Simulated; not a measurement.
Runs of the program on Ga2AsP. The structure is trigonal, space group R3m (No. 160). Conventional cell: a = 3.930 Å, b = 3.930 Å, c = 19.252 Å, α = 90.00°, β = 90.00°, γ = 120.00°. As (site symmetry 3m) has 4 Ga at 2.42 to 2.45 Å as nearest neighbours. Ga (site symmetry 3m) is surrounded by 1 P at 2.36 Å and 3 As at 2.42 Å. Around Ga (site symmetry 3m) lie 3 P at 2.39 Å and 1 As at 2.45 Å. P (site symmetry 3m) has 4 Ga at 2.36 to 2.39 Å as nearest neighbours. The cell comes from a database or a generator and needn't be the stable form of this composition.

```tsv
task	level	k mesh	cutoff (eV)	smearing	basis error allowed	gap on the mesh (eV)	pressure (GPa)	largest force (eV/Å)
band structure	LDA	8 × 8 × 8	299	fermi-dirac 0.05 eV	0.002 eV/atom	0.79	-2.5	0.01
single point	PBEsol	8 × 8 × 8	324	fermi-dirac 0.05 eV	0.001 eV/atom	(a)	-0.4	0.02
band structure	r2SCAN	8 × 8 × 8	299	fermi-dirac 0.05 eV	0.002 eV/atom	(b)	0.1	0.02
single point	PBEsol	5 × 5 × 5	299	fermi-dirac 0.03 eV	0.002 eV/atom	0.92	-0.4	0.02
```

Alike in all rows: potentials or basis all-electron LAPW, scalar-relativistic; no spin polarisation; cell as given.

**Question.** Estimate the missing entries.

**Answer.** (a) 0.93; (b) 1.46.

Caveats: an odd mesh through Γ misses points on the zone boundary, where band edges often lie (some runs).

A k mesh can miss the band edges, and the runs leave out spin-orbit coupling on As, Ga.

Not every run made on this cell is shown here.

Wall times with 4 atoms in the input: PBEsol single point (2 runs), 22 to 83 s each on 2 threads of Arm Neoverse V1; LDA band structure, 67 s on 2 threads of Arm Neoverse V2; r2SCAN band structure, 72 s on 2 threads of Arm Neoverse V2. This isn't a like-for-like benchmark. The hosts were shared with other jobs. The program was a development build.
